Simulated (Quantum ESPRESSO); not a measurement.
# HgSe (F-43m) in Quantum ESPRESSO: further runs

Runs on HgSe. Level: PBE. Tasks: single point.

Everything below comes from runs of Quantum ESPRESSO 7.5. Logs are shortened: lines on timing, memory, paths and dates and some standing lists are left out, and cuts for length are marked.

### Step 1. Starting point

The structure is cubic, space group F-43m (No. 216). Conventional cell: a = 6.078 Å, b = 6.078 Å, c = 6.078 Å, α = 90.00°, β = 90.00°, γ = 90.00°. Hg (site symmetry -43m) is surrounded by 4 Se at 2.63 Å. Se (site symmetry -43m) is surrounded by 4 Hg at 2.63 Å.

### Step 2. Single point, PBE

scf.in reads:

```
&CONTROL
  calculation = 'scf'
  prefix = 'pwscf'
  outdir = './tmp'
  pseudo_dir = './pseudo'
/
&SYSTEM
  ibrav = 0
  A = 4.29779502
  nat = 2
  ntyp = 2
  ecutwfc = 69
  nbnd = 26
  occupations = 'smearing'
  smearing = 'fd'
  degauss = 0.00367493
  force_symmorphic = .true.
/
&ELECTRONS
  conv_thr = 4d-10
  electron_maxstep = 120
  mixing_beta = 0.5
/
ATOMIC_SPECIES
Hg   200.5920 Hg.upf
Se    78.9710 Se.upf
CELL_PARAMETERS alat
   0.0000000000    0.7071067805    0.7071067805
   0.7071067805    0.0000000000    0.7071067805
   0.7071067805    0.7071067805    0.0000000000
ATOMIC_POSITIONS alat
Hg     0.0000000000    0.0000000000    0.0000000000
Se     1.0606601708    1.0606601708    1.0606601708
K_POINTS automatic
6 6 6 0 0 0
```

nscf.in reads:

```
&CONTROL
  calculation = 'nscf'
  prefix = 'pwscf'
  outdir = './tmp'
  pseudo_dir = './pseudo'
/
&SYSTEM
  ibrav = 0
  A = 4.29779502
  nat = 2
  ntyp = 2
  ecutwfc = 69
  nbnd = 38
  occupations = 'smearing'
  smearing = 'fd'
  degauss = 0.00367493
  force_symmorphic = .true.
/
&ELECTRONS
  conv_thr = 1d-08
  diago_full_acc = .true.
  diago_thr_init = 1d-06
/
ATOMIC_SPECIES
Hg   200.5920 Hg.upf
Se    78.9710 Se.upf
CELL_PARAMETERS alat
   0.0000000000    0.7071067805    0.7071067805
   0.7071067805    0.0000000000    0.7071067805
   0.7071067805    0.7071067805    0.0000000000
ATOMIC_POSITIONS alat
Hg     0.0000000000    0.0000000000    0.0000000000
Se     1.0606601708    1.0606601708    1.0606601708
K_POINTS automatic
6 6 6 0 0 0
```

Potentials or basis: PseudoDojo 0.4.1 SR PBE standard.

The run is started by

```
OMP_NUM_THREADS=1 pw.x -in scf.in > scf.out
OMP_NUM_THREADS=1 pw.x -in nscf.in > nscf.out
```

scf.out:

```text
This program is part of the open-source Quantum ESPRESSO suite
     for quantum simulation of materials; please cite
[... 9 lines left out ...]
     --------------------
     sticks:   dense  smooth     PW     G-vecs:    dense   smooth      PW
     Sum        1261    1261    367                29363    29363    4645

     Using Slab Decomposition

     bravais-lattice index     =            0
     lattice parameter (alat)  =       8.1217  a.u.
     unit-cell volume          =     378.8076 (a.u.)^3
     number of atoms/cell      =            2
     number of atomic types    =            2
     number of electrons       =        36.00
     number of Kohn-Sham states=           26
     kinetic-energy cutoff     =      69.0000  Ry
     charge density cutoff     =     276.0000  Ry
     scf convergence threshold =      4.0E-10
     mixing beta               =       0.5000
     number of iterations used =            8  plain     mixing
     Exchange-correlation= PBE
                           (   1   4   3   4   0   0   0)

     celldm(1)=   8.121656  celldm(2)=   0.000000  celldm(3)=   0.000000
     celldm(4)=   0.000000  celldm(5)=   0.000000  celldm(6)=   0.000000

     crystal axes: (cart. coord. in units of alat)
               a(1) = (   0.000000   0.707107   0.707107 )
               a(2) = (   0.707107   0.000000   0.707107 )
               a(3) = (   0.707107   0.707107   0.000000 )

     reciprocal axes: (cart. coord. in units 2 pi/alat)
               b(1) = ( -0.707107  0.707107  0.707107 )
               b(2) = (  0.707107 -0.707107  0.707107 )
               b(3) = (  0.707107  0.707107 -0.707107 )

     PseudoPot. # 1 for Hg read from file:
     Hg.upf
     Pseudo is Norm-conserving + core correction, Zval = 20.0
     Generated using ONCVPSP code by D. R. Hamann
     Using radial grid of 1262 points,  7 beta functions with:
                l(1) =   0
                l(2) =   0
                l(3) =   1
                l(4) =   1
                l(5) =   2
                l(6) =   2
                l(7) =   3

     PseudoPot. # 2 for Se read from file:
     Se.upf
     Pseudo is Norm-conserving + core correction, Zval = 16.0
     Generated using ONCVPSP code by D. R. Hamann
     Using radial grid of 1214 points,  6 beta functions with:
                l(1) =   0
                l(2) =   0
                l(3) =   1
                l(4) =   1
                l(5) =   2
                l(6) =   2

     atomic species   valence    mass     pseudopotential
     Hg               20.00   200.59200     Hg( 1.00)
     Se               16.00    78.97100     Se( 1.00)

     24 Sym. Ops. (no inversion) found

   Cartesian axes

     site n.     atom                  positions (alat units)
         1        Hg     tau(   1) = (   0.0000000   0.0000000   0.0000000  )
         2        Se     tau(   2) = (   1.0606602   1.0606602   1.0606602  )

     number of k points=    16  Fermi-Dirac smearing, width (Ry)=  0.0037
                       cart. coord. in units 2pi/alat
        k(    1) = (   0.0000000   0.0000000   0.0000000), wk =   0.0092593
        k(    2) = (   0.1178511   0.1178511  -0.1178511), wk =   0.0740741
        k(    3) = (   0.2357023   0.2357023  -0.2357023), wk =   0.0740741
        k(    4) = (  -0.3535534  -0.3535534   0.3535534), wk =   0.0370370
        k(    5) = (   0.2357023   0.0000000  -0.0000000), wk =   0.0555556
        k(    6) = (   0.3535534   0.1178511  -0.1178511), wk =   0.2222222
[... 8 lines left out ...]
        k(   15) = (  -0.1178511  -0.3535534   0.5892557), wk =   0.2222222
        k(   16) = (  -0.7071068   0.2357023   0.0000000), wk =   0.1111111

     Dense  grid:    29363 G-vectors     FFT dimensions: (  45,  45,  45)

     Initial potential from superposition of free atoms

     starting charge      35.9999, renormalised to      36.0000
     Starting wfcs are   19 randomized atomic wfcs +    7 random wfcs

     Self-consistent Calculation

     iteration #  1     ecut=    69.00 Ry     beta= 0.50
     Davidson diagonalization with overlap
     ethr =  1.00E-02,  avg # of iterations =  5.6

     Threshold (ethr) on eigenvalues was too large:
     Diagonalizing with lowered threshold

     Davidson diagonalization with overlap
     ethr =  1.98E-04,  avg # of iterations =  2.7

     total energy              =    -575.70892431 Ry
     estimated scf accuracy    <       0.07127560 Ry

     iteration #  2     ecut=    69.00 Ry     beta= 0.50
     Davidson diagonalization with overlap
     ethr =  1.98E-04,  avg # of iterations =  2.4

     total energy              =    -575.72848430 Ry
     estimated scf accuracy    <       0.00920901 Ry

     iteration #  3     ecut=    69.00 Ry     beta= 0.50
     Davidson diagonalization with overlap
     ethr =  2.56E-05,  avg # of iterations =  3.4

     total energy              =    -575.73011154 Ry
     estimated scf accuracy    <       0.00069054 Ry

     iteration #  4     ecut=    69.00 Ry     beta= 0.50
     Davidson diagonalization with overlap
     ethr =  1.92E-06,  avg # of iterations =  4.2

     total energy              =    -575.73016651 Ry
     estimated scf accuracy    <       0.00002466 Ry

     iteration #  5     ecut=    69.00 Ry     beta= 0.50
     Davidson diagonalization with overlap
     ethr =  6.85E-08,  avg # of iterations =  2.0

     total energy              =    -575.73016906 Ry
     estimated scf accuracy    <       0.00000235 Ry

     iteration #  6     ecut=    69.00 Ry     beta= 0.50
     Davidson diagonalization with overlap
     ethr =  6.52E-09,  avg # of iterations =  2.0

     total energy              =    -575.73016936 Ry
     estimated scf accuracy    <       0.00000005 Ry

     iteration #  7     ecut=    69.00 Ry     beta= 0.50
     Davidson diagonalization with overlap
     ethr =  1.34E-10,  avg # of iterations =  2.8

     total energy              =    -575.73016937 Ry
     estimated scf accuracy    <          8.6E-09 Ry

     iteration #  8     ecut=    69.00 Ry     beta= 0.50
     Davidson diagonalization with overlap
     ethr =  2.39E-11,  avg # of iterations =  2.0

     total energy              =    -575.73016938 Ry
     estimated scf accuracy    <          5.1E-10 Ry

     iteration #  9     ecut=    69.00 Ry     beta= 0.50
     Davidson diagonalization with overlap
     ethr =  1.40E-12,  avg # of iterations =  2.1

     End of self-consistent calculation

          k = 0.0000 0.0000 0.0000 (  3695 PWs)   bands (ev):

  -105.5436 -53.8826 -53.8826 -53.8826 -38.4450 -38.4450 -38.4450 -38.4384
   -38.4384  -4.3347   1.9706   1.9706   1.9706   2.7183   2.7183   8.2031
     9.1435   9.1435   9.1435  14.6434  14.6434  14.6434  17.6646  20.5173
    20.5175  21.0236

          k = 0.1179 0.1179-0.1179 (  3674 PWs)   bands (ev):

  -105.5436 -53.8827 -53.8826 -53.8826 -38.4435 -38.4435 -38.4428 -38.4382
   -38.4382  -4.2197   2.0222   2.0222   2.0282   2.7158   2.7158   6.8403
     8.8764   8.8764   9.9666  14.2550  14.9961  14.9961  18.9060  19.4115
    19.4115  20.6528

          k = 0.2357 0.2357-0.2357 (  3675 PWs)   bands (ev):

  -105.5436 -53.8829 -53.8826 -53.8826 -38.4426 -38.4426 -38.4424 -38.4390
   -38.4390  -3.9789   2.1102   2.1102   2.3626   2.7376   2.7376   4.9512
     8.3935   8.3935  10.2779  15.1456  15.3838  15.3838  18.4109  19.6846
    19.6846  23.3655

          k =-0.3536-0.3536 0.3536 (  3648 PWs)   bands (ev):

  -105.5436 -53.8830 -53.8827 -53.8827 -38.4423 -38.4405 -38.4405 -38.4374
   -38.4374  -3.8530   2.1429   2.1429   2.7665   2.7665   3.0441   3.6191
     8.1672   8.1672  10.2584  15.4128  15.4128  16.1413  18.3687  20.9256
    20.9256  21.8174

          k = 0.2357 0.0000-0.0000 (  3659 PWs)   bands (ev):

  -105.5436 -53.8827 -53.8826 -53.8826 -38.4434 -38.4420 -38.4420 -38.4388
   -38.4368  -4.1812   1.9762   2.0756   2.0756   2.6799   2.7464   6.7970
     8.4646   8.4646  10.6447  13.3918  15.5161  15.5161  17.8425  19.9481
    20.5626  21.9673

          k = 0.3536 0.1179-0.1179 (  3664 PWs)   bands (ev):

  -105.5436 -53.8828 -53.8827 -53.8827 -38.4430 -38.4417 -38.4417 -38.4383
   -38.4378  -3.9811   2.0725   2.1810   2.2488   2.6952   2.7717   5.4568
     7.8325   7.9499  11.2833  13.5235  15.6323  16.1348  18.1342  20.5135
    20.5274  23.0093

          k =-0.2357-0.4714 0.4714 (  3676 PWs)   bands (ev):

  -105.5436 -53.8830 -53.8827 -53.8827 -38.4431 -38.4424 -38.4422 -38.4389
   -38.4382  -3.8142   2.1579   2.2243   2.6225   2.7741   2.9770   3.9962
     7.2303   7.8087  11.3561  14.4426  15.9978  16.0702  19.0079  20.5167
    21.0588  21.9158

          k =-0.1179-0.3536 0.3536 (  3678 PWs)   bands (ev):

  -105.5436 -53.8829 -53.8827 -53.8827 -38.4434 -38.4428 -38.4421 -38.4390
   -38.4381  -3.8563   2.1667   2.1840   2.5817   2.7162   2.8251   4.4278
     7.0925   8.1663  11.3150  14.7883  15.4717  15.7711  19.3216  19.7774
    20.9096  21.9489

          k = 0.0000-0.2357 0.2357 (  3665 PWs)   bands (ev):

  -105.5436 -53.8828 -53.8827 -53.8826 -38.4438 -38.4421 -38.4410 -38.4387
   -38.4379  -4.0616   2.0832   2.1015   2.1632   2.6884   2.7560   5.8690
     7.7423   8.7102  10.8689  14.1965  15.2566  15.2854  18.5852  19.7280
    20.4355  21.6045

          k = 0.4714 0.0000-0.0000 (  3655 PWs)   bands (ev):

  -105.5436 -53.8829 -53.8827 -53.8827 -38.4422 -38.4418 -38.4418 -38.4369
   -38.4369  -3.8590   2.0704   2.3264   2.3264   2.7182   2.8031   5.1293
     7.3457   7.3457  11.8502  12.3653  16.9445  17.4200  17.4200  20.6746
    22.8858  24.2237

          k =-0.1179-0.5893 0.5893 (  3662 PWs)   bands (ev):

  -105.5436 -53.8829 -53.8828 -53.8827 -38.4430 -38.4414 -38.4411 -38.4382
   -38.4368  -3.7331   2.1683   2.3958   2.4617   2.8026   3.0188   4.2401
     6.6431   7.1502  12.0198  12.9910  16.6438  17.6538  18.5732  21.1906
    22.1109  22.7656

          k =-0.0000-0.4714 0.4714 (  3685 PWs)   bands (ev):

  -105.5436 -53.8829 -53.8829 -53.8827 -38.4434 -38.4427 -38.4418 -38.4392
   -38.4385  -3.7327   2.2029   2.3293   2.6397   2.7426   3.1260   3.9852
     6.2184   7.5389  12.0521  14.1278  16.5096  16.8067  17.8903  19.9862
    22.6354  23.7985

          k =-0.7071 0.0000 0.0000 (  3692 PWs)   bands (ev):

  -105.5436 -53.8830 -53.8827 -53.8827 -38.4431 -38.4431 -38.4423 -38.4389
   -38.4387  -3.6906   2.1268   2.4811   2.4811   2.8318   3.0896   4.0471
     6.8354   6.8354  11.9332  12.1471  17.5995  19.0074  19.0074  20.7446
    22.1798  22.1798

          k =-0.2357-0.4714 0.7071 (  3663 PWs)   bands (ev):

  -105.5436 -53.8829 -53.8828 -53.8827 -38.4431 -38.4416 -38.4412 -38.4380
   -38.4375  -3.8166   2.1877   2.2498   2.4590   2.7605   2.8452   4.6434
     6.7690   7.6077  12.0636  13.7169  15.1812  17.2965  18.3302  21.1622
    21.7190  22.3359

          k =-0.1179-0.3536 0.5893 (  3670 PWs)   bands (ev):

  -105.5436 -53.8829 -53.8828 -53.8827 -38.4425 -38.4420 -38.4420 -38.4386
   -38.4376  -3.7327   2.2316   2.3006   2.6539   2.7036   3.1780   3.9263
     6.4302   7.2844  12.3162  14.3308  15.2241  17.4521  18.1369  20.7927
    21.8541  22.6825

          k =-0.7071 0.2357 0.0000 (  3668 PWs)   bands (ev):

  -105.5436 -53.8829 -53.8828 -53.8827 -38.4424 -38.4416 -38.4416 -38.4383
   -38.4379  -3.6913   2.2311   2.3937   2.5459   2.7548   3.2788   3.8911
     6.5014   6.7469  12.5326  13.3699  16.3962  16.8779  19.2831  21.5013
    21.6993  22.1357

     the Fermi energy is     9.1810 ev

!    total energy              =    -575.73016938 Ry
     estimated scf accuracy    <          5.1E-11 Ry
     smearing contrib. (-TS)   =      -0.00007313 Ry
     internal energy E=F+TS    =    -575.73009625 Ry

     The total energy is F=E-TS. E is the sum of the following terms:
     one-electron contribution =    -342.24035315 Ry
     hartree contribution      =     176.71894728 Ry
     xc contribution           =    -103.66302372 Ry
     ewald contribution        =    -306.54566665 Ry

     convergence has been achieved in   9 iterations

=------------------------------------------------------------------------------=
   JOB DONE.
=------------------------------------------------------------------------------=
```

Wall time 50 s (1 thread of Intel Xeon Platinum 8488C (Sapphire Rapids), shared host); peak memory 0.08 GiB.

What came out:

```
Band gap on the k mesh, mean-field level : none (metal or under the smearing width)
```

### Step 3. Single point, PBE, non-collinear spin, zero start, spin-orbit coupling

scf.in reads:

```
&CONTROL
  calculation = 'scf'
  prefix = 'pwscf'
  outdir = './tmp'
  pseudo_dir = './pseudo'
/
&SYSTEM
  ibrav = 0
  nat = 2
  ntyp = 2
  ecutwfc = 86
  nbnd = 52
  occupations = 'smearing'
  smearing = 'fd'
  degauss = 0.00367493
  noncolin = .true.
  lspinorb = .true.
  force_symmorphic = .true.
/
&ELECTRONS
  conv_thr = 4d-10
  electron_maxstep = 120
  mixing_beta = 0.5
/
ATOMIC_SPECIES
Hg   200.5920 Hg.upf
Se    78.9710 Se.upf
CELL_PARAMETERS angstrom
   0.0000000000    3.0390000000    3.0390000000
   3.0390000000    0.0000000000    3.0390000000
   3.0390000000    3.0390000000    0.0000000000
ATOMIC_POSITIONS crystal
Hg     0.0000000000    0.0000000000    0.0000000000
Se     0.7500000000    0.7500000000    0.7500000000
K_POINTS automatic
2 2 2 0 0 0
```

nscf.in reads:

```
&CONTROL
  calculation = 'nscf'
  prefix = 'pwscf'
  outdir = './tmp'
  pseudo_dir = './pseudo'
/
&SYSTEM
  ibrav = 0
  nat = 2
  ntyp = 2
  ecutwfc = 86
  nbnd = 136
  occupations = 'smearing'
  smearing = 'fd'
  degauss = 0.00367493
  noncolin = .true.
  lspinorb = .true.
  force_symmorphic = .true.
/
&ELECTRONS
  conv_thr = 1d-08
  diago_full_acc = .true.
  diago_thr_init = 1d-06
/
ATOMIC_SPECIES
Hg   200.5920 Hg.upf
Se    78.9710 Se.upf
CELL_PARAMETERS angstrom
   0.0000000000    3.0390000000    3.0390000000
   3.0390000000    0.0000000000    3.0390000000
   3.0390000000    3.0390000000    0.0000000000
ATOMIC_POSITIONS crystal
Hg     0.0000000000    0.0000000000    0.0000000000
Se     0.7500000000    0.7500000000    0.7500000000
K_POINTS automatic
2 2 2 0 0 0
```

Potentials or basis: PseudoDojo 0.4 FR PBE standard.

The run is started by

```
OMP_NUM_THREADS=1 pw.x -in scf.in > scf.out
OMP_NUM_THREADS=1 pw.x -in nscf.in > nscf.out
```

scf.out:

```text
This program is part of the open-source Quantum ESPRESSO suite
     for quantum simulation of materials; please cite
[... 9 lines left out ...]
     --------------------
     sticks:   dense  smooth     PW     G-vecs:    dense   smooth      PW
     Sum        1555    1555    433                40821    40821    5985

     Using Slab Decomposition

     bravais-lattice index     =            0
     lattice parameter (alat)  =       8.1217  a.u.
     unit-cell volume          =     378.8076 (a.u.)^3
     number of atoms/cell      =            2
     number of atomic types    =            2
     number of electrons       =        36.00
     number of Kohn-Sham states=           52
     kinetic-energy cutoff     =      86.0000  Ry
     charge density cutoff     =     344.0000  Ry
     scf convergence threshold =      4.0E-10
     mixing beta               =       0.5000
     number of iterations used =            8  plain     mixing
     Exchange-correlation= PBE
                           (   1   4   3   4   0   0   0)
     Non magnetic calculation with spin-orbit

     celldm(1)=   8.121656  celldm(2)=   0.000000  celldm(3)=   0.000000
     celldm(4)=   0.000000  celldm(5)=   0.000000  celldm(6)=   0.000000

     crystal axes: (cart. coord. in units of alat)
               a(1) = (   0.000000   0.707107   0.707107 )
               a(2) = (   0.707107   0.000000   0.707107 )
               a(3) = (   0.707107   0.707107   0.000000 )

     reciprocal axes: (cart. coord. in units 2 pi/alat)
               b(1) = ( -0.707107  0.707107  0.707107 )
[... 73 lines left out ...]

     total energy              =    -576.06705308 Ry
     estimated scf accuracy    <       0.10233707 Ry
[... 50 lines left out ...]
     iteration #  9     ecut=    86.00 Ry     beta= 0.50
     Davidson diagonalization with overlap
     ethr =  1.33E-12,  avg # of iterations =  2.3

     End of self-consistent calculation

          k = 0.0000 0.0000 0.0000 (  5029 PWs)   bands (ev):

  -105.3373-105.3373 -67.3253 -67.3253 -49.0556 -49.0556 -49.0556 -49.0556
   -38.4752 -38.4752 -38.4752 -38.4752 -37.5836 -37.5836 -37.5805 -37.5805
   -37.5805 -37.5805  -4.0994  -4.0994   1.1719   1.1719   1.1719   1.1719
     2.4854   2.4854   3.0823   3.0823   3.0823   3.0823   8.2929   8.2929
     9.1651   9.1651   9.4151   9.4151   9.4151   9.4151  13.6479  13.6479
    15.0841  15.0841  15.0841  15.0841  17.8181  17.8181  20.5904  20.5904
    20.5904  20.5904  20.9967  20.9967

          k =-0.3536-0.3536 0.3536 (  5120 PWs)   bands (ev):

  -105.3373-105.3373 -67.3253 -67.3253 -49.0561 -49.0561 -49.0557 -49.0557
   -38.4753 -38.4753 -38.4752 -38.4752 -37.5835 -37.5835 -37.5806 -37.5806
   -37.5805 -37.5805  -3.6107  -3.6107   1.2174   1.2174   1.6854   1.6854
     2.7213   2.7213   3.2901   3.2901   3.5795   3.5795   3.7287   3.7287
     8.2104   8.2104   8.4295   8.4295  10.3371  10.3371  15.0619  15.0619
    15.6938  15.6938  16.3014  16.3014  18.5234  18.5234  20.7127  20.7127
    21.1417  21.1417  21.9549  21.9549

          k =-0.7071 0.0000 0.0000 (  5104 PWs)   bands (ev):

  -105.3373-105.3373 -67.3254 -67.3254 -49.0561 -49.0561 -49.0558 -49.0558
   -38.4753 -38.4753 -38.4752 -38.4752 -37.5834 -37.5834 -37.5805 -37.5805
   -37.5805 -37.5805  -3.4466  -3.4466   1.3196   1.3196   1.7024   1.7024
     2.7316   2.7316   3.2176   3.2176   3.6268   3.6268   4.1981   4.1981
     6.9384   6.9384   6.9828   6.9828  12.0570  12.0570  12.1646  12.1646
    17.8132  17.8132  18.5899  18.5899  19.3739  19.3739  20.8368  20.8368
    22.2209  22.2209  22.3382  22.3382

     the Fermi energy is     9.4158 ev

!    total energy              =    -576.09885701 Ry
     estimated scf accuracy    <          4.0E-11 Ry
     smearing contrib. (-TS)   =      -0.00131013 Ry
     internal energy E=F+TS    =    -576.09754689 Ry

     The total energy is F=E-TS. E is the sum of the following terms:
     one-electron contribution =    -342.65307024 Ry
     hartree contribution      =     176.92175127 Ry
     xc contribution           =    -103.82056129 Ry
     ewald contribution        =    -306.54566663 Ry

     convergence has been achieved in   9 iterations

=------------------------------------------------------------------------------=
   JOB DONE.
=------------------------------------------------------------------------------=
```

It took 60 s on 1 thread of Intel Xeon Platinum 8488C (Sapphire Rapids), shared host; peak memory 0.19 GiB.

What came out:

```
Band gap on the k mesh, mean-field level : none (metal or under the smearing width)
```

Caveat: the k mesh is coarse (spacing up to 0.90 Å⁻¹), so the values aren't converged.

(Part 1 of 2 ends here.)
